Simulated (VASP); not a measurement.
# ZrRu (Pm-3m) in VASP: a series of runs, part 2 of 2

VASP 6.6.1.

**3. Relaxation of cell and atoms, PBE**

This run uses another cell than the first one, of 17.21 Å³/atom, 0.984 times its volume.

INCAR reads:

```
PREC = Accurate
ENCUT = 600
EDIFF = 1E-6
ISMEAR = 0
SIGMA = 0.1
LREAL = False
LASPH = True
NELM = 100
ALGO = Normal
ISIF = 3
LWAVE = False
LCHARG = False
GGA = PE
IBRION = 2
NSW = 100
EDIFFG = -0.005
```

KPOINTS reads:

```
regular mesh
0
Gamma
  14 14 14
```

POSCAR reads:

```
ZrRu
1.0
    3.2530000000      0.0000000000      0.0000000000
    0.0000000000      3.2530000000      0.0000000000
    0.0000000000      0.0000000000      3.2530000000
Zr Ru
1 1
Direct
    0.5000000000      0.5000000000      0.5000000000
    0.0000000000      0.0000000000      0.0000000000
```

Potentials or basis: VASP PAW PBE potentials, release 64 (Zr_sv, Ru_pv).

The run is started by

```console
$ cat potpaw_PBE.64/Zr_sv/POTCAR potpaw_PBE.64/Ru_pv/POTCAR > POTCAR
$ mpirun -np 1 vasp_std > vasp.out
```

OUTCAR:

```text
PREC = Accurate
   ENCUT = 600
   EDIFF = 1E-6
   ISMEAR = 0
   LREAL = False
   LASPH = True
   NELM = 100
   ISIF = 3
   GGA = PE
   IBRION = 2
   NSW = 100
   EDIFFG = -0.005

 ion  position               nearest neighbor table
   1  0.500  0.500  0.500-   2 2.82   2 2.82   2 2.82   2 2.82   2 2.82   2 2.82   2 2.82   2 2.82

   2  0.000  0.000  0.000-   1 2.82   1 2.82   1 2.82   1 2.82   1 2.82   1 2.82   1 2.82   1 2.82

  LATTYP: Found a simple cubic cell.
 ALAT       =     3.2530000000

  Lattice vectors:

 A1 = (   3.2530000000,   0.0000000000,   0.0000000000)
 A2 = (   0.0000000000,   3.2530000000,   0.0000000000)
 A3 = (   0.0000000000,   0.0000000000,   3.2530000000)

Analysis of symmetry for initial positions (statically):
=====================================================================
 Subroutine PRICEL returns:
 Original cell was already a primitive cell.

 Routine SETGRP: Setting up the symmetry group for a
 simple cubic supercell.

 Subroutine GETGRP returns: Found 48 space group operations
 (whereof 48 operations were pure point group operations)
 out of a pool of 48 trial point group operations.

The static configuration has the point symmetry O_h .

Analysis of symmetry for dynamics (positions and initial velocities):
=====================================================================
[... 169 lines left out ...]
  Total        0.6374945      0.6374945      0.6374945      0.0000000      0.0000000      0.0000000
  in kB       29.6711825     29.6711825     29.6711825      0.0000000      0.0000000      0.0000000
  external PRESSURE =      29.6711825 kB  Pullay stress =       0.0000000 kB
[... 59 lines left out ...]
--------------------------------------- Ionic step        3  -------------------------------------------

 number of electron      25.9999996 magnetization

 Free energy of the ion-electron system (eV)
  ---------------------------------------------------
  ext. energy  EPLUGINS =         0.00000000
  ---------------------------------------------------
  free energy    TOTEN  =       -19.06005187 eV

  energy without entropy =      -19.05658047  energy(sigma->0) =      -19.05831617

 E-fermi :  11.0861     XC(G=0): -12.5292

 val. band max:       11.0605557731   @ k =   0.5000   0.3571   0.1429
 cond. band min:      11.0878699580   @ k =   0.3571   0.0714   0.0714
 fundamental gap:      0.0273141850
 Fermi energy:        11.0861076786

 k-point     1 :       0.0000    0.0000    0.0000
  band No.  band energies     occupation
      1     -37.8439      2.00000
      2     -31.4751      2.00000
      3     -31.4751      2.00000
      4     -31.4751      2.00000
      5     -15.6753      2.00000
      6     -15.6753      2.00000
[... 457 lines left out ...]
      4     -31.4648      2.00000
      5     -16.0370      2.00000
      6     -15.8244      2.00000
[... 9 lines left out ...]
     16      13.2782      0.00000
     17      13.5223      0.00000

 [... further k-points ...]

------------------------ aborting loop because EDIFF is reached ----------------------------------------

  FORCE on cell =-STRESS in cart. coord.  units (eV):
  Direction    XX          YY          ZZ          XY          YZ          ZX
  --------------------------------------------------------------------------------------
  -------------------------------------------------------------------------------------
  Total       -0.0018809     -0.0018809     -0.0018809     -0.0000000      0.0000000     -0.0000000
  in kB       -0.0861724     -0.0861724     -0.0861724     -0.0000000      0.0000000     -0.0000000
  external PRESSURE =      -0.0861724 kB  Pullay stress =       0.0000000 kB
[... 17 lines left out ...]
  FREE ENERGIE OF THE ION-ELECTRON SYSTEM (eV)
  ---------------------------------------------------
  free  energy   TOTEN  =       -19.0600518668 eV

  energy  without entropy=      -19.0565804664  energy(sigma->0) =      -19.05831617

 reached required accuracy - stopping structural energy minimisation
```

Wall time 84 s (1 thread of Intel Xeon 6975P-C (Granite Rapids), shared host); peak memory 0.24 GiB.

Results:

* Free energy: -19.0601 eV
* Relaxed volume: 17.49 Å³/atom
* Relaxed cell: a = 3.270 Å, b = 3.270 Å, c = 3.270 Å, α = 90.00°, β = 90.00°, γ = 90.00°
* Space group after relaxing (to 0.05 Å): Pm-3m (No. 221)
* Energy gained by relaxing: 2.5 meV/atom
* Ionic steps: 3
* Pressure after relaxing: 0.0 GPa
* Band gap on the k mesh: none (metal or under the smearing width)

Step by step:
```
step  energy change (eV)  largest force (eV/Å)  pressure (GPa)  volume (Å³)
   1              0.0000                0.0000            2.97        34.42
   2              0.0128                0.0000           -5.17        36.04
   3             -0.0049                0.0000           -0.01        34.97
```

Final structure:
```
Zr Ru
1.0
     3.27017    0.00000    0.00000
     0.00000    3.27017    0.00000
     0.00000    0.00000    3.27017
Zr Ru
1 1
Cartesian
  1.6351 1.6351 1.6351
  0.0000 0.0000 0.0000
```

**4. Single point, PBE**

This run uses another cell than the first one, of 17.21 Å³/atom, 0.984 times its volume.

INCAR reads:

```
PREC = Accurate ; ENCUT = 520
EDIFF = 1E-6 ; ISMEAR = 0
SIGMA = 0.1 ; LREAL = False
LASPH = True ; NELM = 100
ALGO = Normal ; ISIF = 2
LWAVE = False ; LCHARG = True
GGA = PE ; LELF = True
LVHAR = True ; NBANDS = 20
```

KPOINTS reads:

```
Automatic mesh
0
Gamma
  6 6 6
```

POSCAR is that of step 3.

The run is started by

```console
$ cat potpaw_PBE.64/Zr_sv/POTCAR potpaw_PBE.64/Ru_pv/POTCAR > POTCAR
$ mpirun -np 1 vasp_std > vasp.out
```

Wall time 5.1 s (1 thread of Intel Xeon 6975P-C (Granite Rapids), shared host); peak memory 0.14 GiB.

It converged, with:

- Free energy: -19.0008 eV
- Pressure: 2.7 GPa
- Band gap on the k mesh: none (metal or under the smearing width)

Levels at points of the mesh, in eV from the Fermi level:
```csv
k point,band 10,band 11,band 12,band 13,band 14,band 15,band 16,band 17
"(0.00, 0.00, 0.00)",-4.94,-1.75,-1.75,-1.75,1.67,1.67,4.72,4.72
"(0.50, 0.00, 0.00)",-3.30,-1.81,-1.81,-1.20,-1.04,0.98,0.98,1.10
"(0.50, 0.50, 0.00)",-3.23,-3.23,-0.09,0.51,1.48,1.48,2.32,4.82
"(0.50, 0.50, 0.50)",-2.82,-2.04,-2.04,-2.04,-0.02,-0.02,5.11,5.11
```

**5. Single point, PBE**

This run uses another cell than the first one, of 16.96 Å³/atom, 0.970 times its volume.

INCAR reads:

```
PREC = Accurate ; ENCUT = 520
EDIFF = 1E-7 ; ISMEAR = 0
SIGMA = 0.1 ; LREAL = F
LASPH = T ; NELM = 100
ALGO = Normal ; ISIF = 2
LWAVE = F ; LCHARG = F
GGA = PE ; NBANDS = 20
```

KPOINTS reads:

```
Automatic mesh
0
Gamma
  14 14 14
```

POSCAR reads:

```
ZrRu
1.0
    3.2370924845      0.0000000000      0.0000000000
    0.0000000000      3.2370924845      0.0000000000
    0.0000000000      0.0000000000      3.2370924845
Zr Ru
1 1
Direct
    0.5000000000      0.5000000000      0.5000000000
    0.0000000000      0.0000000000      0.0000000000
```

The run is started by

```console
$ cat potpaw_PBE.64/Zr_sv/POTCAR potpaw_PBE.64/Ru_pv/POTCAR > POTCAR
$ mpirun -np 1 vasp_std > vasp.out
```

Wall time 36 s (1 thread of Intel Xeon Platinum 8488C (Sapphire Rapids), shared host); peak memory 0.2 GiB.

It converged, with:

* Free energy: -19.0404 eV
* Pressure: 5.9 GPa
* Band gap on the k mesh: none (metal or under the smearing width)

Levels at points of the mesh, in eV from the Fermi level:
```
           k point  band 10  band 11  band 12  band 13  band 14  band 15  band 16  band 17
(0.00, 0.00, 0.00)    -4.91    -1.66    -1.66    -1.66     1.81     1.81     4.92     4.92
(0.50, 0.00, 0.00)    -3.25    -1.72    -1.72    -1.13    -0.94     1.10     1.10     1.26
(0.50, 0.50, 0.00)    -3.17    -3.17     0.04     0.65     1.66     1.66     2.47     5.02
(0.50, 0.50, 0.50)    -2.73    -1.95    -1.95    -1.95     0.11     0.11     5.32     5.32
```

**6. Summary**

```tsv
task	cell	k mesh	cutoff (eV)	gap on the mesh (eV)	pressure (GPa)
single point	Pm-3m, 17.48 Å³/atom	14 × 14 × 14	520	none	0.0
relaxation of cell and atoms	relaxed	14 × 14 × 14	600	none	0.0
single point	Pm-3m, 17.21 Å³/atom	6 × 6 × 6	520	none	2.7
single point	Pm-3m, 16.96 Å³/atom	14 × 14 × 14	520	none	5.9
```

Alike in all rows: level PBE; potentials or basis VASP PAW PBE potentials, release 64 (Zr_sv, Ru_pv); no spin polarisation; smearing gaussian 0.1 eV.

Every run on the cell as given and a fine mesh finds a metal.

Absolute energies hang on the potentials; compare differences alone.
